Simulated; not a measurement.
Computed with an electronic-structure code, DFT PBE, scalar-relativistic, plane waves, PAW. Cutoff 420 eV, Γ-centred meshes of about 0.25 Å⁻¹ or finer for metals and 0.3 Å⁻¹ for insulators (2π included), Gaussian smearing. No spin polarisation.

All energies are static (0 K, no zero-point motion).

Two relaxed structures of Sc3OsC4:

1.

Space group Imm2 (No. 44). a = 3.935 Å, b = 9.467 Å, c = 5.932 Å, α = 90.00°, β = 90.00°, γ = 90.00°
```tsv
atom	site	symmetry	x	y	z
Sc	4d	m..	0.5000	0.2319	0.9309
Sc	2b	mm2	0.0000	0.5000	0.0862
Os	2a	mm2	0.5000	0.5000	0.4673
C	4d	m..	0.5000	0.6517	0.2464
C	4c	.m.	0.8295	0.5000	0.7204
```

2.

Space group Pm-3m (No. 221). a = 4.505 Å, b = 4.505 Å, c = 4.505 Å, α = 90.00°, β = 90.00°, γ = 90.00°
```json
{"atom": "Sc", "site": "3d", "symmetry": "4/mm.m", "x": "0.0000", "y": "0.0000", "z": "0.5000"}
{"atom": "Os", "site": "1b", "symmetry": "m-3m", "x": "0.5000", "y": "0.5000", "z": "0.5000"}
{"atom": "C", "site": "1a", "symmetry": "m-3m", "x": "0.0000", "y": "0.0000", "z": "0.0000"}
{"atom": "C", "site": "3c", "symmetry": "4/mm.m", "x": "0.5000", "y": "0.5000", "z": "0.0000"}
```

Question: Which form is favoured at zero pressure, and by what margin per atom?

Answer: Cell 2 is lower, by 47 meV/atom. Cell 1 has space group Imm2 (No. 44), 13.8 Å³/atom and no gap on its mesh; cell 2 has Sc and Os ordered on rock salt sites, space group Pm-3m (No. 221), 11.4 Å³/atom and no gap. Counting C atoms around Os and Sc (those within 1.25 times the shortest such distance or 1.15 times the sum of covalent radii; a plus sign parts nearer from farther groups; a slash parts the counts of unlike sites), cell 1 has Sc 1+2/2+4, Os 4 and cell 2 has Sc 6, Os 6. Cell 1 holds C–C pairs (shortest 1.34 Å); in cell 2 the shortest C–C distance is 3.19 Å. The denser one is the lower, and pressure would at first widen the difference. Both come from trial cells of a structure search. A measured cell (COD), relaxed alike to Immm, lies 0.42 eV/atom below the lower of the two.

Spin–orbit coupling, which can matter for Os, is left out. Trial moments fell under 0.15 μB along the way in Imm2 and Pm-3m; another start might hold them. Cells relaxed within their symmetry can be saddle points.

Wall time of the runs with 8 atoms in the input, where recorded: PBE single point (2 runs), 15 s to 1.8 min each; PBE cell relaxation (3 runs), 35 s to 9.4 min each. They ran on one thread of Arm Neoverse V1. Launch command: `dft run input.yaml --threads 1 --pin off --max-ram 2560MiB --backend cpu --events-out ev --progress --plain --runs-dir out`. Each time covers all that its run computed. The hosts were shared with other jobs. The program was a development build.
